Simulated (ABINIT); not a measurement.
Runs of ABINIT 10.8.3 (patched build) on TaRu. Symmetry: P4/mmm, No. 123, tetragonal system. Conventional cell: a = 3.053 Å, b = 3.053 Å, c = 3.389 Å, α = 90.00°, β = 90.00°, γ = 90.00°. Ta (site symmetry 4/mmm) has 8 Ru at 2.74 Å and 4 Ta at 3.05 Å as nearest neighbours. Ru (site symmetry 4/mmm) has 8 Ta at 2.74 Å and 4 Ru at 3.05 Å as nearest neighbours. 

```tsv
level	gap on the mesh (eV)	pressure (GPa)
revPBE	none	(b)
SCAN	none	-5.6
WC	none	-3.5
r2SCAN	none	(a)
PW91	none	3.1
```

Alike in all rows: task single point; potentials or basis JTH PAW PBE v2.0; no spin polarisation; cell as given; k mesh 9 × 9 × 8; cutoff (eV) 626; smearing fermi-dirac 0.05 eV.

Q: Fill in the values left out.

A: (a) -0.6; (b) 5.6.

Caveats: the PAW data sets were made with another functional, which shifts forces and pressure a little.

A k mesh can miss the band edges, and the runs leave out spin-orbit coupling on Ru, Ta.

A gap of «none» marks a metal or a gap under the smearing width.

Runs at the PBE level aren't shown here.

Timing: 5 timed runs behind this (inputs of 2 atoms) took 69 s to 5.3 min of wall time each (median 80 s), on one thread of Intel Xeon Platinum 8488C (Sapphire Rapids). The hosts were shared, so the times are rough.
